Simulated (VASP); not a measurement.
# GeSe (Fm-3m) in VASP: a series of runs

Runs on GeSe. Level: PBE. Tasks: single point.

Everything below comes from runs of VASP 6.6.1. Logs are shortened: lines on timing, memory, paths and dates and some standing lists are left out, and cuts for length are marked.

### 1 The structure

Symmetry: Fm-3m, No. 225, cubic system. The conventional cell has a = 5.833 Å, b = 5.833 Å, c = 5.833 Å, α = 90.00°, β = 90.00°, γ = 90.00°. Around Ge (site symmetry m-3m) lie 6 Se at 2.92 Å. Around Se (site symmetry m-3m) lie 6 Ge at 2.92 Å.

Measurements of this composition are mostly on another form, of space group No. 62.

### 2 Single point, PBE

Contents of INCAR:

```
ALGO = Fast ; EDIFF = 1E-6
ENCUT = 520 ; GGA = PE
ISIF = 2 ; ISMEAR = 0
LASPH = True ; LCHARG = False
LREAL = False ; LWAVE = False
NBANDS = 17 ; NELM = 100
PREC = Accurate ; SIGMA = 0.01
```

Contents of KPOINTS:

```
k-points
0
Gamma
  5 5 5
```

Contents of POSCAR:

```
GeSe
1.0
    0.0000000000      2.9165761661      2.9165761661
    2.9165761661      0.0000000000      2.9165761661
    2.9165761661      2.9165761661      0.0000000000
Ge Se
1 1
Direct
    0.0000000000      0.0000000000      0.0000000000
    0.5000000000      0.5000000000      0.5000000000
```

Potentials or basis: VASP PAW PBE potentials, release 64 (Ge_d, Se).

Started as:

```sh
cat potpaw_PBE.64/Ge_d/POTCAR potpaw_PBE.64/Se/POTCAR > POTCAR
mpirun -np 1 vasp_std > vasp.out
```

OUTCAR:

```text
EDIFF = 1E-6
   ENCUT = 520
   GGA = PE
   ISIF = 2
   ISMEAR = 0
   LASPH = True
   LREAL = False
   NELM = 100
   PREC = Accurate

 ion  position               nearest neighbor table
   1  0.000  0.000  0.000-
   2  0.500  0.500  0.500-

  LATTYP: Found a face centered cubic cell.
 ALAT       =     5.8331523322

  Lattice vectors:

 A1 = (   0.0000000000,   2.9165761661,   2.9165761661)
 A2 = (   2.9165761661,   0.0000000000,   2.9165761661)
 A3 = (   2.9165761661,   2.9165761661,   0.0000000000)

Analysis of symmetry for initial positions (statically):
=====================================================================
 Subroutine PRICEL returns:
 Original cell was already a primitive cell.

 Routine SETGRP: Setting up the symmetry group for a
 face centered cubic supercell.

 Subroutine GETGRP returns: Found 48 space group operations
 (whereof 48 operations were pure point group operations)
 out of a pool of 48 trial point group operations.

The static configuration has the point symmetry O_h .

Analysis of symmetry for dynamics (positions and initial velocities):
=====================================================================
 Subroutine PRICEL returns:
 Original cell was already a primitive cell.

 Routine SETGRP: Setting up the symmetry group for a
 face centered cubic supercell.

 Subroutine GETGRP returns: Found 48 space group operations
 (whereof 48 operations were pure point group operations)
 out of a pool of 48 trial point group operations.

The dynamic configuration has the point symmetry O_h .

 Subroutine INISYM returns: Found 48 space group operations
 (whereof 48 operations are pure point group operations),
 and found     1 'primitive' translations

----------------------------------------------------------------------------------------

                                     Primitive cell

  volume of cell :      49.6192

  direct lattice vectors                    reciprocal lattice vectors
     0.000000000  2.916576166  2.916576166    -0.171433891  0.171433891  0.171433891
     2.916576166  0.000000000  2.916576166     0.171433891 -0.171433891  0.171433891
     2.916576166  2.916576166  0.000000000     0.171433891  0.171433891 -0.171433891

  length of vectors
     4.124661570  4.124661570  4.124661570     0.296932209  0.296932209  0.296932209

  position of ions in fractional coordinates (direct lattice)
     0.000000000  0.000000000  0.000000000
     0.500000000  0.500000000  0.500000000

  ion indices of the primitive-cell ions
   primitive index   ion index
                 1           1
                 2           2

----------------------------------------------------------------------------------------

 KPOINTS: k-points

Automatic generation of k-mesh.
 Grid dimensions read from file:
 generate k-points for:    5    5    5

 Generating k-lattice:

  Cartesian coordinates                     Fractional coordinates (reciprocal lattice)
    -0.034286778  0.034286778  0.034286778     0.200000000  0.000000000  0.000000000
     0.034286778 -0.034286778  0.034286778     0.000000000  0.200000000  0.000000000
     0.034286778  0.034286778 -0.034286778     0.000000000  0.000000000  0.200000000

  Length of vectors
     0.059386442  0.059386442  0.059386442

  Shift w.r.t. Gamma in fractional coordinates (k-lattice)
     0.000000000  0.000000000  0.000000000

 Subroutine IBZKPT returns following result:
 ===========================================

 Found     10 irreducible k-points:

 Following reciprocal coordinates:
            Coordinates               Weight
  0.000000  0.000000  0.000000      1.000000
  0.200000  0.000000  0.000000      8.000000
  0.400000  0.000000  0.000000      8.000000
  0.200000  0.200000  0.000000      6.000000
  0.400000  0.200000  0.000000     24.000000
 -0.400000  0.200000  0.000000     24.000000
 -0.200000  0.200000  0.000000     12.000000
  0.400000  0.400000  0.000000      6.000000
 -0.400000  0.400000  0.000000     12.000000
 -0.400000  0.400000  0.200000     24.000000
   k-points           NKPTS =     10   k-points in BZ     NKDIM =     10   number of bands    NBANDS=     17
   number of dos      NEDOS =    301   number of ions     NIONS =      2
   total plane-waves  NPLWV =  32768
   dimension x,y,z NGX =    32 NGY =   32 NGZ =   32
   dimension x,y,z NGXF=    64 NGYF=   64 NGZF=   64
   ions per type =               1   1
   NGX,Y,Z   is equivalent  to a cutoff of  12.90, 12.90, 12.90 a.u.
   NGXF,Y,Z  is equivalent  to a cutoff of  25.80, 25.80, 25.80 a.u.
 SYSTEM =  unknown system
   PREC   = accura    normal or accurate (medium, high low for compatibility)
   ISTART =      0    job   : 0-new  1-cont  2-samecut
   ICHARG =      2    charge: 1-file 2-atom 10-const
   ISPIN  =      1    spin polarized calculation?
   LNONCOLLINEAR =      F non collinear calculations
   LSORBIT =      F    spin-orbit coupling
   LASPH  =      T    aspherical Exc in radial PAW
   ENCUT  =  520.0 eV  38.22 Ry    6.18 a.u.   7.67  7.67  7.67*2*pi/ulx,y,z
   NELM   =    100;   NELMIN=  2; NELMDL= -5     # of ELM steps
   EDIFF  = 0.1E-05   stopping-criterion for ELM
   LREAL  =      F    real-space projection
   EDIFFG = 0.1E-04   stopping-criterion for IOM
   NSW    =      0    number of steps for IOM
   IBRION =     -1    ionic relax: 0-MD 1-quasi-New 2-CG
   NFREE  =      0    steps in history (QN), initial steepest desc. (CG)
   ISIF   =      2    stress and relaxation
   ISYM   =      2    0-nonsym 1-usesym 2-fastsym
   POTIM  = 0.5000    time-step for ionic-motion
   TEBEG  =    0.0;   TEEND  =   0.0 temperature during run
   PSTRESS=    0.0 pullay stress
   NELECT =      20.0000    total number of electrons
   NUPDOWN=      -1.0000    fix difference up-down
   EMIN   =  10.00;   EMAX   =-10.00  energy-range for DOS
   EFERMI =   0.00;   METHOD = LEGACY
   ISMEAR =     0;   SIGMA  =   0.01  broadening in eV -4-tet -1-fermi 0-gaus
   EFERMI_NEDOS =   21; number of points for ismear=-14 and -15
   IALGO  =     68    algorithm
   IMIX   =      4    mixing-type and parameters
     AMIX     =   0.40;   BMIX     =  1.00
     AMIX_MAG =   1.60;   BMIX_MAG =  1.00
  volume/ion in A,a.u.               =      24.81       167.42
  Fermi-wavevector in a.u.,A,eV,Ry     =   1.209302  2.285250 19.897321  1.462412
  Thomas-Fermi vector in A             =   2.344884
   LORBIT       =      0    0 simple, 1 ext, 2 COOP (PROOUT), +10 PAW based schemes
   GGA     = PE    functional components
   LHFCALC =     F    Hartree Fock is set to
   AEXX    =    0.0000 exact exchange contribution
   IVDW    =     0    specifies the selected vdW correction
   LEPSILON=     F    determine dielectric tensor
   LRPA    =     F    only Hartree local field effects (RPA)
 non-spin polarized calculation
 RMM-DIIS sequential band-by-band and
 Gauss-broadening in eV      SIGMA  =   0.01
  energy-cutoff  :      520.00
  volume of cell :       49.62
 maximum number of plane-waves:      1363
   NGX = 15   NGY = 15   NGZ = 15

 number of electron      19.9999986 magnetization

 Free energy of the ion-electron system (eV)
  ---------------------------------------------------
  ext. energy  EPLUGINS =         0.00000000
  ---------------------------------------------------
  free energy    TOTEN  =        -8.39674193 eV

  energy without entropy =       -8.39674193  energy(sigma->0) =       -8.39674193

 E-fermi :   3.6883     XC(G=0):  -9.6281

 val. band max:        3.5612236571   @ k =  -0.2000   0.2000   0.0000
 cond. band min:       4.6602037481   @ k =   0.4000   0.0000   0.0000
 fundamental gap:      1.0989800910
 Fermi energy:         3.6882716983

 k-point     1 :       0.0000    0.0000    0.0000
  band No.  band energies     occupation
      1     -21.1314      2.00000
      2     -21.1314      2.00000
      3     -21.1311      2.00000
      4     -21.1311      2.00000
      5     -21.1311      2.00000
      6      -9.9958      2.00000
[... 9 lines left out ...]
     16      10.2581      0.00000
     17      12.4037      0.00000

 k-point     2 :       0.2000    0.0000    0.0000
  band No.  band energies     occupation
      1     -21.1319      2.00000
      2     -21.1319      2.00000
      3     -21.1308      2.00000
      4     -21.1300      2.00000
      5     -21.1300      2.00000
      6      -9.6771      2.00000
[... 9 lines left out ...]
     16      11.1835      0.00000
     17      14.6767      0.00000

 k-point     3 :       0.4000    0.0000    0.0000
  band No.  band energies     occupation
      1     -21.1330      2.00000
      2     -21.1330      2.00000
      3     -21.1304      2.00000
      4     -21.1283      2.00000
      5     -21.1283      2.00000
      6      -8.9843      2.00000
[... 9 lines left out ...]
     16      13.7057      0.00000
     17      15.3951      0.00000

 k-point     4 :       0.2000    0.2000    0.0000
  band No.  band energies     occupation
      1     -21.1330      2.00000
      2     -21.1316      2.00000
      3     -21.1307      2.00000
      4     -21.1296      2.00000
      5     -21.1296      2.00000
      6      -9.5789      2.00000
[... 9 lines left out ...]
     16      12.4666      0.00000
     17      12.9549      0.00000

 k-point     5 :       0.4000    0.2000    0.0000
  band No.  band energies     occupation
      1     -21.1341      2.00000
      2     -21.1313      2.00000
      3     -21.1311      2.00000
      4     -21.1286      2.00000
      5     -21.1280      2.00000
      6      -9.0163      2.00000
[... 9 lines left out ...]
     16      14.8396      0.00000
     17      15.5663      0.00000

 k-point     6 :      -0.4000    0.2000    0.0000
  band No.  band energies     occupation
      1     -21.1339      2.00000
      2     -21.1321      2.00000
      3     -21.1298      2.00000
      4     -21.1287      2.00000
      5     -21.1280      2.00000
      6      -8.7139      2.00000
[... 9 lines left out ...]
     16      13.8138      0.00000
     17      16.4564      0.00000

 k-point     7 :      -0.2000    0.2000    0.0000
  band No.  band energies     occupation
      1     -21.1325      2.00000
      2     -21.1324      2.00000
      3     -21.1304      2.00000
      4     -21.1295      2.00000
      5     -21.1287      2.00000
      6      -9.2262      2.00000
[... 9 lines left out ...]
     16      13.6840      0.00000
     17      14.4078      0.00000

 k-point     8 :       0.4000    0.4000    0.0000
  band No.  band energies     occupation
      1     -21.1362      2.00000
      2     -21.1324      2.00000
      3     -21.1297      2.00000
      4     -21.1272      2.00000
      5     -21.1272      2.00000
      6      -8.7619      2.00000
[... 9 lines left out ...]
     16      15.3078      0.00000
     17      17.1978      0.00000

 k-point     9 :      -0.4000    0.4000    0.0000
  band No.  band energies     occupation
      1     -21.1359      2.00000
      2     -21.1315      2.00000
      3     -21.1303      2.00000
      4     -21.1275      2.00000
      5     -21.1272      2.00000
      6      -8.5639      2.00000
[... 9 lines left out ...]
     16      15.5152      0.00000
     17      16.6124      0.00000

 k-point    10 :      -0.4000    0.4000    0.2000
  band No.  band energies     occupation
      1     -21.1348      2.00000
      2     -21.1312      2.00000
      3     -21.1305      2.00000
      4     -21.1287      2.00000
      5     -21.1272      2.00000
      6      -8.6279      2.00000
[... 9 lines left out ...]
     16      15.4847      0.00000
     17      16.1264      0.00000

------------------------ aborting loop because EDIFF is reached ----------------------------------------

  FORCE on cell =-STRESS in cart. coord.  units (eV):
  Direction    XX          YY          ZZ          XY          YZ          ZX
  --------------------------------------------------------------------------------------
  -------------------------------------------------------------------------------------
  Total       -1.3655182     -1.3655182     -1.3655182     -0.0000000     -0.0000000     -0.0000000
  in kB      -44.0918301    -44.0918301    -44.0918301     -0.0000000     -0.0000000     -0.0000000
  external PRESSURE =     -44.0918301 kB  Pullay stress =       0.0000000 kB

 VOLUME and BASIS-vectors are now :
 -----------------------------------------------------------------------------
  energy-cutoff  :      520.00
  volume of cell :       49.62
      direct lattice vectors                 reciprocal lattice vectors
     0.000000000  2.916576166  2.916576166    -0.171433891  0.171433891  0.171433891
     2.916576166  0.000000000  2.916576166     0.171433891 -0.171433891  0.171433891
     2.916576166  2.916576166  0.000000000     0.171433891  0.171433891 -0.171433891

 POSITION                                       TOTAL-FORCE (eV/Angst)
 -----------------------------------------------------------------------------------
      0.00000      0.00000      0.00000         0.000000     -0.000000     -0.000000
      2.91658      2.91658      2.91658        -0.000000      0.000000      0.000000
 -----------------------------------------------------------------------------------
    total drift:                                0.000000     -0.000000     -0.000000

  FREE ENERGIE OF THE ION-ELECTRON SYSTEM (eV)
  ---------------------------------------------------
  free  energy   TOTEN  =        -8.3967419252 eV

  energy  without entropy=       -8.3967419252  energy(sigma->0) =       -8.39674193
```

It took 6.4 s on 1 thread of Intel Xeon 6975P-C (Granite Rapids), shared host; peak memory 0.17 GiB.

What came out:

```
Free energy : -8.3967 eV
Pressure    : -4.4 GPa
```

Caveat: this odd mesh misses L, where the gap lies, so gap, dielectric constants and Born charges aren't listed.

### 3 Single point, PBE

This run uses another cell than the first one, of 22.15 Å³/atom, 0.893 times its volume.

Contents of INCAR:

```
SYSTEM = GeSe
PREC = Accurate
ENCUT = 520
EDIFF = 1E-6
ISMEAR = 0
SIGMA = 0.01
LREAL = .FALSE.
LASPH = .TRUE.
NELM = 100
ALGO = Normal
ISIF = 2
LWAVE = .FALSE.
LCHARG = .FALSE.
GGA = PE
NBANDS = 17
```

Contents of KPOINTS:

```
Automatic mesh
0
G
  5 5 5
  0 0 0
```

Contents of POSCAR:

```
GeSe
1.0
    0.0000000000      2.8084540000      2.8084540000
    2.8084540000      0.0000000000      2.8084540000
    2.8084540000      2.8084540000      0.0000000000
Ge Se
1 1
Direct
    0.0000000000      0.0000000000      0.0000000000
    0.5000000000      0.5000000000      0.5000000000
```

Potentials or basis: VASP PAW PBE potentials, release 64 (Ge_d, Se).

Started as:

```sh
cat potpaw_PBE.64/Ge_d/POTCAR potpaw_PBE.64/Se/POTCAR > POTCAR
mpirun -np 1 vasp_std > vasp.out
```

Wall time 6 s (1 thread of Intel Xeon 6975P-C (Granite Rapids), shared host); peak memory 0.16 GiB.

It converged, with:

```
Free energy : -8.4518 eV
Pressure    : 1.4 GPa
```

Levels at points of the mesh, in eV from the Fermi level:
```
           k point  band 8  band 9  band 10  band 11  band 12  band 13
(0.00, 0.00, 0.00)   -2.08   -2.08    -2.08     4.32     4.32     4.32
```

Caveat: this odd mesh misses L, where the gap lies, so gap, dielectric constants and Born charges aren't listed.

### 4 Single point, PBE

This run uses another cell than the first one, of 23.04 Å³/atom, 0.929 times its volume.

Contents of INCAR:

```
PREC = Accurate
ENCUT = 520
EDIFF = 1E-6
ISMEAR = 0
SIGMA = 0.01
LREAL = False
LASPH = True
NELM = 60
ALGO = Normal
ISIF = 2
LWAVE = False
LCHARG = False
GGA = PE
NBANDS = 17
```

Contents of KPOINTS:

```
regular mesh
0
Gamma
  5 5 5
```

Contents of POSCAR:

```
GeSe
1.0
    0.0000000000      2.8454115803      2.8454115803
    2.8454115803      0.0000000000      2.8454115803
    2.8454115803      2.8454115803      0.0000000000
Ge Se
1 1
Direct
    0.0000000000      0.0000000000      0.0000000000
    0.5000000000      0.5000000000      0.5000000000
```

Started as:

```sh
cat potpaw_PBE.64/Ge_d/POTCAR potpaw_PBE.64/Se/POTCAR > POTCAR
mpirun -np 1 vasp_std > vasp.out
```

Wall time 6.6 s (1 thread of Intel Xeon 6975P-C (Granite Rapids), shared host); peak memory 0.16 GiB.

It converged, with:

```
Free energy : -8.4552 eV
Pressure    : -0.9 GPa
```

Levels at points of the mesh, in eV from the Fermi level:
| k point | band 7 | band 8 | band 9 | band 10 | band 11 | band 12 | band 13 | band 14 |
| --- | --- | --- | --- | --- | --- | --- | --- | --- |
| (0.00, 0.00, 0.00) | -5.32 | -1.88 | -1.88 | -1.88 | 4.29 | 4.29 | 4.29 | 6.40 |

Caveat: this odd mesh misses L, where the gap lies, so gap, dielectric constants and Born charges aren't listed.

### 5 Summary

```tsv
cell	pressure (GPa)
Fm-3m, 24.81 Å³/atom	-4.4
Fm-3m, 22.15 Å³/atom	1.4
Fm-3m, 23.04 Å³/atom	-0.9
```

Alike in all rows: task single point; level PBE; potentials or basis VASP PAW PBE potentials, release 64 (Ge_d, Se); no spin polarisation; k mesh 5 × 5 × 5; cutoff (eV) 520; smearing gaussian 0.01 eV.

Total energies depend on the potentials used, so only differences within one code and one set of settings carry meaning.
